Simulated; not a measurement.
# WO3: straining the crystal, a stretch of c alone

One table from this session's results is given with a row withheld; the runs are named, their logs left out.

Program: an electronic-structure code. Level of theory: DFT PBE+U, scalar-relativistic, plane waves, PAW. These are calculated values, not measurements.

4 further runs of the same task are left out: 1 that didn't finish, 3 set aside as unsound or not needed.

### The system as given

Symmetry: Pm-3m, No. 221, cubic system. Conventional cell: a = 3.827 Å, b = 3.827 Å, c = 3.827 Å, α = 90.00°, β = 90.00°, γ = 90.00°. Around W (site symmetry m-3m) lie 6 O at 1.91 Å. O (site symmetry 4/mmm) has 2 W at 1.91 Å as nearest neighbours.

Coordinates:

```xyz
4
Lattice="3.8272 0.0000 0.0000 0.0000 3.8272 0.0000 0.0000 0.0000 3.8272" Properties=species:S:1:pos:R:3 pbc="T T T"
W     0.0000    0.0000    0.0000
O     0.0000    0.0000    1.9136
O     0.0000    1.9136    0.0000
O     1.9136    0.0000    0.0000
```

It goes back to an entry of the Materials Project, which need not be the stable form.

This cell was relaxed beforehand with the same method: volume 14.01 Å³/atom, gap on the mesh 1.06 eV.

The unstrained cell was computed beforehand with the same settings: E(σ→0) = -12081.1631 eV for 4 atoms, gap 1.06 eV over the zone.

The first run:

File input.yaml:

```yaml
crystal:
  lattice:
    - [3.8271966345, 0.0, 0.0]
    - [0.0, 3.8271966345, 0.0]
    - [0.0, 0.0, 3.7506527018]
  atoms:
    - { symbol: W, position: [0.0, 0.0, 0.0] }
    - { symbol: O, position: [0.0, 0.0, 0.5] }
    - { symbol: O, position: [0.0, 0.5, 0.0] }
    - { symbol: O, position: [0.5, 0.0, 0.0] }
basis:
  ecutwfc: 420
kpoints:
  mp_grid: { grid: [8, 8, 8] }
hamiltonian:
  xc: pbe
  hubbard: { sites: [{ species: W, l: d, u_eff: 6.2 }] }
scf:
  occupations: { method: gaussian, width: 0.02 }
output:
  forces: true
  stress: true
  eigenvalues: true
```

On the command line:

```console
> dft run input.yaml --threads 1 --pin off --max-ram 2560MiB --backend cpu --events-out ev --progress --plain --runs-dir out
```

Steps of the session up to this table: Strain -2.0 %; Seeking the band edges at -2.0 %; At +2.0 %; The gap over the whole zone at +2.0 %; At -4.0 %; Seeking the band edges at -4.0 %; At +4.0 %; Seeking the band edges at +4.0 %; The cell strained by -6.0 %; Band edges over the zone at -6.0 %; Strain +6.0 %; The gap over the whole zone at +6.0 %.

One of the session's tables, all rows but one given; the rest of the session is left out.

```
strain (%)  ΔE (meV/atom)  c (Å)
      -6.0          119.9  3.598
      -4.0           49.6  3.674
      -2.0           11.5  3.751
      +0.0            0.0  3.827
      +2.0           10.0  3.904
      +4.0              ?      ?
      +6.0           78.8  4.057
```

**Question.** Estimate the row for strain (%) = +4.0.

Worked estimate for «ΔE (meV/atom)». A straight line through the neighbours (2.0, 10.0) and (6.0, 78.8) gives 10.0 + (78.8 − 10.0) × (4.0 − 2.0) / (6.0 − 2.0) = 44.4; a parabola fitted to 3 rows on both sides gives 36.3.

As computed: ΔE (meV/atom): 37.4; c (Å): 3.980. In «ΔE (meV/atom)» the line misses by +7.0 and the parabola by -1.1.

ΔE is over the unstrained cell. Stress in GPa, positive in compression, on the Cartesian axes of the input. Gaps are Kohn-Sham gaps over the whole zone (d direct, i indirect).

To keep in mind: The gap runs from 1.00 eV at -6.0 % through 1.06 to 0.83 eV at +6.0 %.

Timing: 15 timed runs behind this (inputs of 4 atoms) took 4.6 to 21 s of wall time each (median 12 s), on one thread of Arm Neoverse V1. For example: PBE+U single point (7 runs), 4.6 to 12 s each; PBE+U cell relaxation, 21 s. Each time covers all that its run computed. The hosts were shared, so the times are rough. The program was a development build.
